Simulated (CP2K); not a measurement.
# Fe (Fmmm) in CP2K: equation of state

Aim: energy against volume of Fe in PBEsol, for its equilibrium volume and stiffness.

Program: CP2K 2026.2. These are calculated values, not measurements. Logs are shortened: lines on timing, memory, paths and dates and some standing lists are left out, and cuts for length are marked.

## 1. Starting point

Symmetry: Fmmm, No. 69, orthorhombic system. The conventional cell has a = 2.997 Å, b = 3.883 Å, c = 3.930 Å, α = 90.00°, β = 90.00°, γ = 90.00°. Around Fe (site symmetry mmm) lie 12 Fe at 2.45 to 2.76 Å.

## 2. Single point, PBEsol, collinear spin, ferromagnetic start, 11.44 Å³/atom

File fe_eos.inp:

```
&GLOBAL
  PROJECT fe_eos
  RUN_TYPE ENERGY_FORCE
  PRINT_LEVEL LOW
&END GLOBAL
&FORCE_EVAL
  METHOD QS
  STRESS_TENSOR ANALYTICAL
  &DFT
    BASIS_SET_FILE_NAME BASIS_MOLOPT_UZH
    POTENTIAL_FILE_NAME POTENTIAL_UZH
    UKS T
    MULTIPLICITY 5
    &MGRID
      CUTOFF 500
      REL_CUTOFF 60
      NGRIDS 5
    &END MGRID
    &QS
      METHOD GPW
      EPS_DEFAULT 1.0E-10
    &END QS
    &KPOINTS
      SCHEME MONKHORST-PACK 13 13 13
      GAMMA_CENTERED T
      SYMMETRY T
      SYMMETRY_BACKEND SPGLIB
    &END KPOINTS
    &SCF
      SCF_GUESS ATOMIC
      EPS_SCF 1.0E-6
      MAX_SCF 150
      ADDED_MOS 11 15
      CHOLESKY OFF
      EPS_EIGVAL 1.0E-7
      &DIAGONALIZATION ON
        ALGORITHM STANDARD
      &END DIAGONALIZATION
      &MIXING ON
        METHOD PULAY_MIXING
        ALPHA 0.4
        BETA 1.5
        NBUFFER 6
      &END MIXING
      &SMEAR ON
        METHOD FERMI_DIRAC
        ELECTRONIC_TEMPERATURE [K] 580.226
      &END SMEAR
    &END SCF
    &XC
      &XC_FUNCTIONAL
        &PBE
          PARAMETRIZATION PBESOL
        &END PBE
      &END XC_FUNCTIONAL
    &END XC
    &PRINT
      &KPOINTS ON
      &END KPOINTS
      &MULLIKEN ON
      &END MULLIKEN
      &MO ON
        ENERGIES T
        OCCUPATION_NUMBERS T
        &EACH
          QS_SCF 0
        &END EACH
        ADD_LAST NUMERIC
      &END MO
    &END PRINT
  &END DFT
  &SUBSYS
    &CELL
      A 2.7626058939 0.0000000000 0.0000000000
      B 1.3978245350 2.0379024590 0.0000000000
      C 1.3647813589 0.1656589079 2.0311581816
      PERIODIC XYZ
    &END CELL
    &COORD
      Fe  0.0000000000 0.0000000000 0.0000000000
    &END COORD
    &KIND Fe
      BASIS_SET TZVP-MOLOPT-PBE-GTH-q16
      POTENTIAL GTH-PBE-q16
      MAGNETIZATION 3.0
    &END KIND
    &PRINT
      &ATOMIC_COORDINATES ON
      &END ATOMIC_COORDINATES
      &CELL ON
      &END CELL
    &END PRINT
  &END SUBSYS
  &PRINT
    &FORCES ON
    &END FORCES
    &STRESS_TENSOR ON
    &END STRESS_TENSOR
  &END PRINT
&END FORCE_EVAL
```

Potentials or basis: POTENTIAL_UZH Fe GTH-PBE-q16; TZVP-MOLOPT-PBE-GTH basis.

Launch:

```bash
> OMP_NUM_THREADS=1 cp2k.psmp -i fe_eos.inp -o fe_eos.out
```

fe_eos.out:

```text

 CP2K| version string:                                       CP2K version 2026.2
 CP2K| Input file name                                                fe_eos.inp

 GLOBAL| Force Environment number                                              1
 GLOBAL| Basis set file name                                    BASIS_MOLOPT_UZH
 GLOBAL| Potential file name                                       POTENTIAL_UZH
 GLOBAL| MM Potential file name                                     MM_POTENTIAL
 GLOBAL| Coordinate file name                                      __STD_INPUT__
 GLOBAL| Method name                                                        CP2K
 GLOBAL| Project name                                                     fe_eos
 GLOBAL| Run type                                                   ENERGY_FORCE
 GLOBAL| FFT library                                                       FFTW3
 GLOBAL| Diagonalization library                                       ScaLAPACK
 GLOBAL| Cholesky decomposition library                                ScaLAPACK
 GLOBAL| DGEMM library                                                      BLAS
 GLOBAL| Direct generalized diagonalization requested                          F
 GLOBAL| Matrix multiplication library                                 ScaLAPACK
 GLOBAL| Global print level                                                  LOW
 GLOBAL| Total number of message passing processes                             1
 GLOBAL| Number of threads for this process                                    1
 GLOBAL| CPU model name                                                  UNKNOWN

 CELL| Volume [angstrom^3]:                                            11.435261
 CELL| Vector a [angstrom]:       2.763     0.000     0.000   |a| =     2.762606
 CELL| Vector b [angstrom]:       1.398     2.038     0.000   |b| =     2.471226
 CELL| Vector c [angstrom]:       1.365     0.166     2.031   |c| =     2.452687
 CELL| Angle (b,c), alpha [degree]:                                    68.256930
 CELL| Angle (a,c), beta  [degree]:                                    56.189817
 CELL| Angle (a,b), gamma [degree]:                                    55.553253
 CELL| Numerically orthorhombic:                                              NO
 CELL| Periodicity                                                           XYZ

 CELL_REF| Volume [angstrom^3]:                                        11.435261
 CELL_REF| Vector a [angstrom     2.763     0.000     0.000   |a| =     2.762606
 CELL_REF| Vector b [angstrom     1.398     2.038     0.000   |b| =     2.471226
 CELL_REF| Vector c [angstrom     1.365     0.166     2.031   |c| =     2.452687
 CELL_REF| Angle (b,c), alpha [degree]:                                68.256930
 CELL_REF| Angle (a,c), beta  [degree]:                                56.189817
 CELL_REF| Angle (a,b), gamma [degree]:                                55.553253
 CELL_REF| Numerically orthorhombic:                                          NO
 CELL_REF| Periodicity                                                       XYZ

 GENERATE|  Preliminary Number of Bonds generated:                             0
 GENERATE|  Achieved consistency in connectivity generation.

 *******************************************************************************
[... 132 lines left out ...]
     9 Pulay/Diag. 0.40E+00   18.7     0.00076108      -123.4292983066 -1.22E-02
    10 Pulay/Diag. 0.40E+00   18.6     0.00027191      -123.4281844070  1.11E-03
    11 Pulay/Diag. 0.40E+00   18.5     0.00048453      -123.4272139006  9.71E-04
    12 Pulay/Diag. 0.40E+00   17.9     0.00011849      -123.4280639983 -8.50E-04
    13 Pulay/Diag. 0.40E+00   17.9     0.00007097      -123.4289758455 -9.12E-04
    14 Pulay/Diag. 0.40E+00   17.8     0.00003251      -123.4284440444  5.32E-04
    15 Pulay/Diag. 0.40E+00   17.9     0.00001804      -123.4284431368  9.08E-07
    16 Pulay/Diag. 0.40E+00   18.0     0.00000272      -123.4285715015 -1.28E-04
    17 Pulay/Diag. 0.40E+00   18.0     0.00000143      -123.4285532374  1.83E-05
    18 Pulay/Diag. 0.40E+00   18.1     0.00000031      -123.4285382779  1.50E-05

  *** SCF run converged in    18 steps ***

  Electronic density on regular grids:        -15.9999999881        0.0000000119
  Core density on regular grids:               15.9999999996       -0.0000000004
  Total charge density on r-space grids:        0.0000000115
  Total charge density g-space grids:           0.0000000115

  Overlap energy of the core charge distribution:               0.00000000000000
  Self energy of the core charge distribution:               -200.62678238848400
  Core Hamiltonian energy:                                     55.97591521028099
  Hartree energy:                                              34.31774869067920
  Exchange-correlation energy:                                -13.09508354280348
  Electronic entropic energy:                                  -0.00033624742495
  Fermi energy:                                                 0.49255064324452

  Total energy:                                              -123.42853827793114
  Total energy (extrapolated to T->0):                       -123.42837015421865

 MO| ALPHA EIGENVALUES AND OCCUPATION NUMBERS FOR K POINT 1
 MO|
 MO|  Index      Eigenvalue [a.u.]        Eigenvalue [eV]             Occupation
 MO|      1              -2.741389             -74.596992               1.000000
 MO|      2              -1.503871             -40.922409               1.000000
 MO|      3              -1.493922             -40.651690               1.000000
 MO|      4              -1.489047             -40.519028               1.000000
 MO|      5               0.308154               8.385303               1.000000
 MO|      6               0.372361              10.132447               1.000000
[... 364 lines left out ...]
 MO|     20               2.649912              72.107766               0.000000
 MO|     21               2.712172              73.801959               0.000000
 MO| Sum:                                                               6.000000
 MO| E(Fermi):            0.492551 a.u.         13.402985 eV
 MO| Band gap:            0.099851 a.u.          2.717096 eV

 [... the levels of further k-points ...]

  Integrated spin density:                                          2.3127744934
  Integrated absolute spin density:                                 2.4230048929

 !-----------------------------------------------------------------------------!
                     Mulliken Population Analysis

 #  Atom  Element  Kind  Atomic population (alpha,beta) Net charge  Spin moment
       1     Fe       1         9.156387     6.843613     0.000000     2.312774
 # Total charge and spin        9.156387     6.843613     0.000000     2.312774

 !-----------------------------------------------------------------------------!

 ENERGY| Total FORCE_EVAL ( QS ) energy [hartree]           -123.428537294026981

 FORCES| Atomic forces [hartree/bohr]
 FORCES|   Atom     x               y               z               |f|
 FORCES|      1  3.68376653E-14 -3.50026082E-15  8.37975038E-15   3.79405538E-14
 FORCES| Sum     3.68376653E-14 -3.50026082E-15  8.37975038E-15
 FORCES| Total atomic force                                       3.79405538E-14

 STRESS| Analytical stress tensor [bar]
 STRESS|                        x                   y                   z
 STRESS|      x       -4.37559257384E+04  -6.45643267847E+03   6.76434506996E+03
 STRESS|      y       -6.45643267847E+03  -7.94839350570E+04  -3.32144529768E+04
 STRESS|      z        6.76434506996E+03  -3.32144529768E+04  -7.40569386113E+04
 STRESS| 1/3 Trace                                            -6.57655998022E+04
 STRESS| Determinant                                          -1.99665404437E+14

 STRESS| Eigenvectors and eigenvalues of the analytical stress tensor [bar]
 STRESS|                        1                   2                   3
 STRESS| Eigenvalues  -1.10095957312E+05  -5.29512880078E+04  -3.42495540870E+04
 STRESS|      x           0.002512294670     -0.712944170731      0.701216298866
 STRESS|      y           0.735568040529     -0.473721808055     -0.484280194025
 STRESS|      z           0.677446194267      0.517008953494      0.523228817898
```

It took 6 min on 1 thread of Arm Neoverse V2, shared host; peak memory 0.38 GiB.

What came out:

```yaml
Free_energy: -3358.6613 eV
Pressure: -6.6 GPa
Net_moment: 2.31 μB per cell
Absolute_moment: 2.42 μB per cell
Site_moments: Fe +2.31 μB
```

Caveat: the potentials were made for another functional, which shifts forces and pressure; the basis of atomic orbitals isn't converged, which shifts pressures, moduli and gaps.

## 3. Single point, PBEsol, collinear spin, ferromagnetic start, 11.21 Å³/atom (volume scaled by 0.98)

Changes to fe_eos.inp since step 2:

```diff
@@ -13,2 +13,3 @@
     MULTIPLICITY 5
+    WFN_RESTART_FILE_NAME previous-RESTART.kp
     &MGRID
@@ -29,3 +30,3 @@
     &SCF
-      SCF_GUESS ATOMIC
+      SCF_GUESS RESTART
       EPS_SCF 1.0E-6
@@ -73,5 +74,5 @@
     &CELL
-      A 2.7626058939 0.0000000000 0.0000000000
-      B 1.3978245350 2.0379024590 0.0000000000
-      C 1.3647813589 0.1656589079 2.0311581816
+      A 2.7440643561 0.0000000000 0.0000000000
+      B 1.3884428796 2.0242248492 0.0000000000
+      C 1.3556214765 0.1645470696 2.0175258367
       PERIODIC XYZ
```

Potentials or basis: POTENTIAL_UZH Fe GTH-PBE-q16; TZVP-MOLOPT-PBE-GTH basis.

Launch:

```bash
> OMP_NUM_THREADS=1 cp2k.psmp -i fe_eos.inp -o fe_eos.out
```

Run time: 3.5 min. Hardware: 1 thread of Arm Neoverse V2, shared host; peak memory 0.38 GiB.

It converged, with:

| Property | Result |
| --- | --- |
| Free energy | -3358.6683 eV |
| Pressure | -3.1 GPa |
| Net moment | 2.27 μB per cell |
| Absolute moment | 2.37 μB per cell |
| Site moments | Fe +2.27 μB |

Caveat: the potentials were made for another functional, which shifts forces and pressure; the basis of atomic orbitals isn't converged, which shifts pressures, moduli and gaps.

## 4. Single point, PBEsol, collinear spin, ferromagnetic start, 11.66 Å³/atom (volume scaled by 1.02)

Changes to fe_eos.inp since step 3:

```diff
@@ -74,5 +74,5 @@
     &CELL
-      A 2.7440643561 0.0000000000 0.0000000000
-      B 1.3884428796 2.0242248492 0.0000000000
-      C 1.3556214765 0.1645470696 2.0175258367
+      A 2.7809018304 0.0000000000 0.0000000000
+      B 1.4070819209 2.0513988951 0.0000000000
+      C 1.3738199095 0.1667560187 2.0446099523
       PERIODIC XYZ
```

Launch:

```bash
> OMP_NUM_THREADS=1 cp2k.psmp -i fe_eos.inp -o fe_eos.out
```

It took 4.5 min on 1 thread of Arm Neoverse V2, shared host; peak memory 0.38 GiB.

The run converged. Its results:

| Quantity | Value |
| --- | --- |
| Free energy | -3358.6498 eV |
| Pressure | -9.4 GPa |
| Net moment | 2.37 μB per cell |
| Absolute moment | 2.48 μB per cell |
| Site moments | Fe +2.37 μB |

Caveat: the potentials were made for another functional, which shifts forces and pressure; the basis of atomic orbitals isn't converged, which shifts pressures, moduli and gaps.

## 5. Single point, PBEsol, collinear spin, ferromagnetic start, 10.98 Å³/atom (volume scaled by 0.96)

Changes to fe_eos.inp since step 4:

```diff
@@ -74,5 +74,5 @@
     &CELL
-      A 2.7809018304 0.0000000000 0.0000000000
-      B 1.4070819209 2.0513988951 0.0000000000
-      C 1.3738199095 0.1667560187 2.0446099523
+      A 2.7252688049 0.0000000000 0.0000000000
+      B 1.3789326984 2.0103598603 0.0000000000
+      C 1.3463361065 0.1634199996 2.0037067329
       PERIODIC XYZ
```

Launch:

```bash
> OMP_NUM_THREADS=1 cp2k.psmp -i fe_eos.inp -o fe_eos.out
```

It took 4.6 min on 1 thread of Arm Neoverse V2, shared host; peak memory 0.38 GiB.

It converged, with:

```yaml
Free_energy: -3358.6702 eV
Pressure: 0.6 GPa
Net_moment: 2.21 μB per cell
Absolute_moment: 2.31 μB per cell
Site_moments: Fe +2.21 μB
```

Caveat: the potentials were made for another functional, which shifts forces and pressure; the basis of atomic orbitals isn't converged, which shifts pressures, moduli and gaps.

[end of part 1 of 2]
